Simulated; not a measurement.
# CaC2 (I4/mmm): further runs, part 2 of 2

## Step 3: Relaxation of cell and atoms, PBEsol, target pressure 2 GPa, at which the enthalpy is minimised

The input, input.yaml:

```yaml
crystal:
  lattice:
    - [-1.9342985994, 1.9342985994, 3.2021112425]
    - [1.9342985994, -1.9342985994, 3.2021112425]
    - [1.9342985994, 1.9342985994, -3.2021112425]
  atoms:
    - { symbol: Ca, position: [0.0, 0.0, 0.0] }
    - { symbol: C, position: [0.40210728, 0.40210728, 0.0] }
    - { symbol: C, position: [0.59789272, 0.59789272, 0.0] }
hamiltonian:
  xc: pbesol
  pseudopotentials: { kind: paw }
kpoints:
  mp_grid: { grid: [10, 10, 10] }
scf:
  occupations: { method: fermi_dirac, width: 0.05 }
output:
  forces: true
  stress: true
  eigenvalues: true
relax:
  f_tol: 0.01
  max_steps: 40
  cell: { stress_tol: 0.05, p_target: 2.0 }
```

Potentials or basis: built-in PAW.

On the command line:

```bash
dft run input.yaml --threads 2 --pin off --max-ram 5632MiB --backend cpu --events-out ev --progress --plain --runs-dir out
```

The program printed:

```text
Warning: RAYON_NUM_THREADS=2 ignored (pool sized by the plan → 2); use --threads N
Engine: dft, x86_64-unknown-linux-gnu
Pseudopotentials: kind: paw
Pseudopotential: Ca, paw, valence charge 10, recommended cutoff 420 eV (normal), Ca.paw
Pseudopotential: C, paw, valence charge 4, recommended cutoff 420 eV (normal), C.paw
Functional definition: PBEsol
  exchange = pbesol_x
  correlation = pbesol_c
Crystal: 3 atoms, lattice volume = 47.923 Å³
Basis set: ecut = 420 eV, 943 PW (Γ), exchange–correlation on 60×60×60 points (8 copies of the dense FFT grid, shifted against one another)
Bands: 13, of which v1, the nominal top of the filled ones, is band 9 counted from 1 (8 counted from 0)
Symmetry: 16 space group operations
Space group: I4/mmm (ITA 139), of the structure as read, at distance tolerance 3.6e-5 Å
k-points: 102 of 1000
Non-local potential: Ca, projectors of the file, l = 0: 3, l = 1: 2, l = 2: 2
Non-local potential: C, projectors of the file, l = 0: 2, l = 1: 2, l = 2: 1
PAW form: soft (Blöchl's): semilocal exchange-correlation on the pseudo side does not see the compensation charge
PAW frozen core: Ca, regenerated for the run's functional, and the local potential with it (the file was generated under x = pbe(κ = 0.804, μ = 0.2195149727645171), c = pbe(β = 0.06672455060314922))
PAW frozen core: C, regenerated for the run's functional, and the local potential with it (the file was generated under x = pbe(κ = 0.804, μ = 0.2195149727645171), c = pbe(β = 0.06672455060314922))
PAW one-centre angular grid: Ca, 110 points (default); XC on 64 Gauss nodes
PAW one-centre angular grid: C, 110 points (default); XC on 64 Gauss nodes
Initial density: superposition of atomic densities (neutral atoms: chi_scale 0, normalization atom), corrected by the library's trained network
[... 112 lines left out ...]
  E_xc         = -229.983005
  E_vxc        = -287.218987  (∫ρ·V_xc dr)
  E_paw        = -1026.767367  (= ΣΔE_a)
  E_vpaw       = -77.409701  (= ΣTr[D̂ρ^β])
  E_aug_tail   = 0.000008  (compensation charges beyond the density's cutoff)
  E_ewald      = -968.100579
  E_core_change = 0.160995  (= ΣΔE_core)
  E_smearing   = -0.000001  (= −TS)
  E_closure    = 0.000000  (closes the sum)
  Σ components = -2286.881366   (vs F -2286.881366, Δ=0.00e0)
--- Forces (eV/Å), atoms counted from 1 ---
  atom   1  Ca    -0.00000000     0.00000000     0.00000000
  atom   2  C     -0.00000000    -0.00000000     0.00246086
  atom   3  C     -0.00000000     0.00000000    -0.00246086
  max |Σ_I F_I| component: 8.33e-17 eV/Å
--- Stress (GPa, compression-positive) ---
        1.996203       0.000000       0.000000
        0.000000       1.996203       0.000000
        0.000000       0.000000       2.000173
  P = ⅓ Tr σ = 1.9975 GPa (19.975 kbar)
--- Band table (eV; the first three rows and the last of 102) ---
  k-point 0: bands = ["-33.0150", "-14.1186", "-14.1186", "-14.0049", "-7.5062", "2.6103", "3.2989", "4.5406", "4.5406", "8.5448", "8.5448", "9.8298", "10.9388"]
  k-point 1: bands = ["-33.0126", "-14.1444", "-14.1289", "-14.0090", "-7.4231", "2.5635", "3.1550", "4.3103", "4.4323", "8.2576", "8.9907", "10.1976", "11.2249"]
  k-point 2: bands = ["-33.0064", "-14.2013", "-14.1560", "-14.0198", "-7.2484", "2.3930", "2.8616", "4.1020", "4.2114", "7.6296", "10.1431", "11.1138", "11.5777"]
  k-point 101: bands = ["-33.0030", "-14.1553", "-14.1527", "-14.1527", "-7.1858", "0.7867", "3.8587", "3.8587", "5.5108", "8.6192", "11.7906", "12.0434", "12.3133"]
--- Relaxed structure (5 steps of the walk, 5 accepted, 2 SCFs on fresh bases) ---
  F+E_penalty+E_count = -2286.88136586 eV   max|allowed force component| = 2.461e-3 eV/Å   (the final SCF, on the basis selected at the relaxed cell)
  cell:  # Å, volume = 44.7943 Å³
    - [-1.8854184511271679, 1.8854184511271679, 3.1502689656782716]
    - [1.8854184511271679, -1.8854184511271679, 3.1502689656782716]
    - [1.8854184511271679, 1.8854184511271679, -3.1502689656782716]
  atoms:
    - { symbol: Ca, position: [8.154370770800153e-19, 8.154370770800145e-19, -7.477923190165705e-34] }
    - { symbol: C, position: [0.4001394296829744, 0.4001394296829744, 5.674728008550047e-34] }
    - { symbol: C, position: [0.5998605703170256, 0.5998605703170256, 3.491649336373896e-34] }
```

Wall time 4.9 s (2 threads of AMD EPYC 9R45 (Zen 5), shared host); peak memory 0.45 GiB.

Results:

| Property | Result |
| --- | --- |
| Free energy | -2286.8814 eV |
| Relaxed volume | 14.93 Å³/atom |
| Relaxed cell | a = 4.127 Å, b = 4.127 Å, c = 4.127 Å, α = 125.63°, β = 125.63°, γ = 80.49° |
| Space group after relaxing (to 0.05 Å) | I4/mmm (No. 139) |
| Energy change on relaxing (the enthalpy is what falls) | -1.5 meV/atom |
| Ionic steps | 7 |
| Pressure after relaxing | 2.0 GPa |
| Band gap on the k mesh | 0.91 eV, indirect (least direct gap 2.08 eV) |

Forces on the atoms (eV/Å):
```
Ca   0.000  0.000  0.000
C    0.000  0.000  0.002
C    0.000  0.000 -0.002
```

The path:
| step | energy change (eV) | largest force (eV/Å) | volume (Å³) |
| --- | --- | --- | --- |
| 1 | 0.0000 | 0.5869 | 47.92 |
| 2 | 0.0614 | 0.1937 | 42.18 |
| 3 | -0.0110 | 0.0212 | 45.12 |
| 4 | -0.0087 | 0.0022 | 44.89 |
| 5 | -0.0056 | 0.0012 | 44.89 |
| 6 | -0.0046 | 0.0026 | 44.79 |
| 7 | -0.0044 | 0.0025 | 44.79 |

Final structure:
```
Ca C
1.0
    -1.88542    1.88542    3.15027
     1.88542   -1.88542    3.15027
     1.88542    1.88542   -3.15027
Ca C
1 2
Direct
  0.00000 0.00000 0.00000
  0.40014 0.40014 0.00000
  0.59986 0.59986 0.00000
```

Caveat: the plane-wave basis is chosen anew once the cell has moved, so the energies of steps on either side of that aren't comparable; the PAW data sets come from PBE, with cores solved anew for the run's functional, which leaves a small shift of forces and pressure.
